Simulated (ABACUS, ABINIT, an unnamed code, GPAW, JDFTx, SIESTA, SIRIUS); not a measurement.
One calculation of BiBrO, 7 ways

```
Bi Br O
1.0
     3.91600    0.00000    0.00000
     0.00000    3.91600    0.00000
     0.00000    0.00000    8.07700
Bi Br O
2 2 2
Direct
  0.49895 0.99835 0.83958
  0.00931 0.50260 0.14946
  0.51307 0.99770 0.34601
  0.00121 0.49586 0.65251
  0.50133 0.50282 0.99471
  0.01812 0.00391 0.99955
```

Atoms were shifted at random by some hundredths of an Å from the given cell, which wasn't relaxed again for these runs.

Alike in all runs: task single point; functional PBEsol; k mesh 7 × 7 × 4; occupations fermi-dirac, width 0.05 eV; no spin polarisation; no spin-orbit coupling. Pressure is positive in compression and, in plane waves, holds the error of the finite cutoff.

| program and potentials | plane-wave cutoff (eV) | notes | pressure (GPa) | largest force (eV/Å) | energy over the undisturbed cell (meV/atom) |
| --- | --- | --- | --- | --- | --- |
| ABINIT, PseudoDojo NC SR PBEsol v0.4.1 standard | 1143 | - | 0.31 | 0.518 | - |
| JDFTx, PseudoDojo-SR-PBEsol-0.4.1-standard with smoothed tails | 1143 | - | 0.31 | 0.519 | - |
| SIESTA, files PseudoDojo sr-pbesol-0.4.1-standard, DZP (energy shift 0.003 Ry; two zetas on semicore shells) | - | atomic basis | 2.41 | 0.815 | 4.09 |
| SIRIUS, PseudoDojo 0.4.1 PBEsol standard (scalar relativistic) | 1152 | - | 0.31 | 0.519 | - |
| ABACUS, PseudoDojo NC SR 0.4.1 PBEsol standard, plane waves | 1143 | - | 0.30 | 0.518 | 4.02 |
| unnamed code, all-electron LAPW, scalar-relativistic | - | - | -0.07 | 0.495 | - |
| GPAW, PAW data sets generated for this functional | 800 | - | ? | ? | - |

Problem. Estimate from the other rows what the run with GPAW, PAW data sets generated for this functional gave.

Solution. Pressure -0.29 GPa; largest force 0.488 eV/Å. The other rows, which needn't bracket it: pressure -0.07 to 2.41; largest force 0.495 to 0.815; energy over the undisturbed cell 4.02 to 4.09.

Wall-clock times with 6 atoms in the input: PBEsol single point in the unnamed code, 4.5 min on 4 threads. The hosts were shared, and the unnamed code was a development build.
